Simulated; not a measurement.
# SCF settings study, Ca2NiN2

The cell (5 atoms) is Ca2NiN2 as an experimental structure (space group I4/mmm). Source: COD entry 7129000, which need not be the ambient phase.

```
CELL_PARAMETERS angstrom
-1.78603 1.78603 6.09726
1.78603 -1.78603 6.09726
1.78603 1.78603 -6.09726
ATOMIC_POSITIONS crystal
Ni 0.00000 0.00000 0.00000
Ca 0.34681 0.34681 0.00000
Ca 0.65319 0.65319 0.00000
N 0.14331 0.14331 0.00000
N 0.85669 0.85669 0.00000
```

Atoms are numbered from 1 in the order listed.

These are results of a development build ahead of 0.2.0, DFT, PBE, PAW, plane waves, scalar-relativistic, not measurements.

```json
{
 "Plane-wave cutoff": "420 eV",
 "k-point mesh": "6×6×7 (Γ-centred)",
 "Occupations": "Gaussian smearing, 0.05 eV",
 "Spin": "collinear, starting moments Ni1 2.00 μB"
}
```

The total moment includes the space between the atomic spheres.

The starting density is a sum of atomic densities. β is the mixing step of the charge; the magnetisation has a step of its own, which the program sets unless it is named.

With one magnetic atom in the cell its copies can only be parallel; orders in a larger cell may lie lower. Only one magnetic start was run, with no search, so the state need not be the lowest.

The mesh has less symmetry than the lattice, which lowers the symmetry of the run.

Machine: 2 threads of Intel(R) Xeon(R) Platinum 8488C, with other jobs on the host.

One run per row. The search for lower states is off throughout, and rows that name a mixer don't switch to direct minimisation unless they say so. “A, then B” is a new run with the settings A changed by B. Counts include iterations that the program adds to test a close or to solve more bands, and some failed runs stop two short of their limit.

| settings | iteration limit | outcome | wall time (s) | result against the default run |
| --- | --- | --- | --- | --- |
| default SCF settings | default | converged in 15 iterations | 11 | reference |
| Anderson, β 0.02, history 4, no preconditioner | 50 | not converged after 50 iterations | 21 | slow |
| Anderson, β 0.02, history 4, no preconditioner, then Kerker preconditioner added | 50 | not converged after 50 iterations | 23 | slow |
| Anderson, β 0.02, history 4, no preconditioner, then β raised to 0.5 | 50 | converged in 20 iterations | 14 | the same free energy |
| Anderson, β 0.02, history 4, no preconditioner, then mixing history raised to 8 | 50 | not converged after 50 iterations | 24 | slow |
| Anderson, β 0.02, history 4, no preconditioner, then iteration limit raised to 200 | 200 | converged in 81 iterations | 34 | the same free energy |
| linear mixing, β 1.0, Kerker | 50 | not converged after 50 iterations | 90 | cycles |
| linear mixing, β 1.0, Kerker, then mixing history raised to 8 | 50 | converged in 25 iterations | 17 | the same free energy |
| linear mixing, β 1.0, Kerker, then a switch to direct minimisation allowed after 20 iterations, with a limit of 100 | 100 | converged in 60 iterations | 180 | the same free energy |
| linear mixing, β 1.0, Kerker, then preconditioner removed | 50 | not converged after 50 iterations | 320 | cycles |
| linear mixing, β 1.0, Kerker, then β lowered to 0.25 | 50 | not converged after 50 iterations | 20 | slow |
| iteration limit 5 | 5 | not converged after 5 iterations | 6.6 | cut off early |
| iteration limit 5, then iteration limit raised to 200 | 200 | converged in 15 iterations | 12 | the same free energy |
| Broyden, β 0.7, history 8, no preconditioner | 50 | converged in 19 iterations | 15 | the same free energy |
| density-residual threshold 1e-11 eV | default | converged in 19 iterations | 13 | the same free energy |
| iteration limit 8 | 8 | not converged after 8 iterations | 8.1 | cut off early |
| linear mixing, β 0.05, no preconditioner | 50 | not converged after 50 iterations | 22 | slow |
| linear mixing, β 0.4, Kerker | 50 | not converged after 50 iterations | 46 | cycles |
| Broyden, β 0.7, history 4, no preconditioner | 50 | converged in 23 iterations | 17 | the same free energy |

With the default settings (MSR1 mixing, preconditioner Kerker) the run converges, spin-polarised, site moments Ni1 0.98, N4 0.26, N5 0.26 μB, total 1.93 μB per cell, no gap on the k-mesh. At the default threshold and band count the same state takes 15 iterations at best (“default SCF settings”) and 81 at worst (“Anderson, β 0.02, history 4, no preconditioner, then iteration limit raised to 200”). 10 of 19 runs gave no result.
